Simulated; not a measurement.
Response of LiPb to small distortions

```xyz
2
Lattice="3.5263 0.0000 0.0000 0.0000 3.5263 0.0000 0.0000 0.0000 3.5263" Properties=species:S:1:pos:R:3 pbc="T T T"
Li    0.0000    0.0000    0.0000
Pb    1.7631    1.7631    1.7631
```

Atom numbers follow the list: Li1, Pb2.

Structure from Materials Project entry mp-2314 (possibly hypothetical), not relaxed further.

No spin–orbit coupling, which matters for the heavy atoms here.

These are results of DFT, r2SCAN, all-electron LAPW, scalar-relativistic, not measurements.

Numerical set-up: a Γ-centred 12×12×12 k mesh, Fermi–Dirac smearing of 0.05 eV, basis error target 0.25 meV/atom, no spin polarisation.

The unchanged cell is at 0.59 GPa.

In a metal, stresses and small energies carry noise from the k mesh.

x, y and z are the Cartesian axes of the cell as listed; fractional coordinates follow a strain, and an engineering shear is twice the off-diagonal strain component.

With z strained by -3 % at fixed volume: energy change under 1 meV/atom; stress change (xx, yy, zz, yz, xz, xy) -0.27, -0.27, 0.42, 0.00, 0.00, 0.00 GPa, compression positive.

**Question.** With this change (equal xy, yz and zx engineering shear strains of +1.5 %), what becomes of the energy and stress?

**Answer.** Energy change +1 meV/atom; stress change (xx, yy, zz, yz, xz, xy) 0.02, 0.02, 0.02, -0.30, -0.30, -0.30 GPa, compression positive.

**Question.** With this change (atom 2 (Pb) moved by (0.0849, 0.0849, 0.0000) Å), what becomes of the energy and stress and forces?

**Answer.** Energy change +6 meV/atom; stress change (xx, yy, zz, yz, xz, xy) 0.06, 0.06, 0.15, 0.00, 0.00, 0.15 GPa, compression positive; change of the force on Pb2 (-0.134, -0.134, 0.000) eV/Å.

**Question.** What force constant does this one finite step give for Pb2 along its displacement (all its periodic images move with it)?

**Answer.** k = −ΔF·u/|u|² = 1.58 eV/Å², so the force pulls the atom back.

Cost: 4 timed runs behind this (inputs of 2 atoms) took 17 to 36 s of wall time each, on one thread of Arm Neoverse V2 (where recorded). Some hosts were shared, so the times are rough. The program was a development build.
